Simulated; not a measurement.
Space group Pm-3m (No. 221). a = 3.284 Å, b = 3.284 Å, c = 3.284 Å, α = 90.00°, β = 90.00°, γ = 90.00°
```
atom site symmetry x y z
  Sc    1b m-3m  0.5000  0.5000  0.5000
  Pt    1a m-3m  0.0000  0.0000  0.0000
```

Equation of state of this ScPt structure (not necessarily the ground state), with shape and atoms relaxed at each volume where symmetry leaves them free. It has no gap at any of these volumes. The calculation used DFT r2SCAN, scalar-relativistic, plane waves, PAW.

Settings: cutoff 500 eV, Γ-centred mesh 14×14×14 on the computed 2-atom cell, Gaussian smearing of 0.10 eV; no spin polarisation.

```csv
V (Å³/atom),E − E(largest V) (meV/atom),P (GPa)
16.652,6.49,10.71
17.183,-19.19,4.93
17.715,-27.11,0.00
18.246,-19.94,-4.18
18.778,0.00,-7.72
```

Task: Fit a third-order Birch–Murnaghan equation to E(V).

Result: V0 = 17.71 Å³/atom, B0 = 151 GPa, B0' = 4.5.

Spin-orbit coupling is left out, which matters for the bands of heavy elements.

Timing: 5 of the runs behind this (inputs of 2 atoms) needed 6.7 to 38 s of wall time each (median 9.1 s), on one thread of Arm Neoverse V2. The hosts were shared, and the program was a development build.
